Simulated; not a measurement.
Crystal: Zr2Au.

```
Au Zr
1.0
    -1.63600    1.63600    5.75000
     1.63600   -1.63600    5.75000
     1.63600    1.63600   -5.75000
Au Zr
1 2
Direct
  0.00000 0.00000 0.00000
  0.66000 0.66000 0.00000
  0.34000 0.34000 0.00000
```

Base run:

- Program: an electronic-structure code
- Functional: PBEsol
- Potentials or basis: built-in PAW
- Cutoff: 420 eV
- Density cutoff: 1680 eV
- k mesh: 11 × 11 × 11
- Occupations: fermi-dirac, width 0.05 eV
- Spin: spin-orbit coupling, no magnetisation

Its results: band gap on the k mesh none (metal or under the smearing width); pressure -0.6 GPa; largest force 0.118 eV/Å.

**Question.** The run is repeated on the same cell with these changes: spin from spin-orbit coupling, no magnetisation to no spin polarisation; potential files from those of the base run to others of the same set. What comes out?

**Answer.** Band gap on the k mesh none (metal or under the smearing width); pressure -0.2 GPa; largest force 0.032 eV/Å.

Caveats: the PAW data sets come from PBE, with cores solved anew for the run's functional, which leaves a small shift of forces and pressure.

Not every run made on this cell is shown here.

Wall-clock times with 3 atoms in the input: PBEsol band structure, 6 s; PBEsol band structure with spin-orbit coupling, 38 s. They ran on 2 threads of Intel Xeon 6975P-C (Granite Rapids). The times give a sense of scale, and aren't a controlled comparison. The hosts were shared, and the program was a development build.
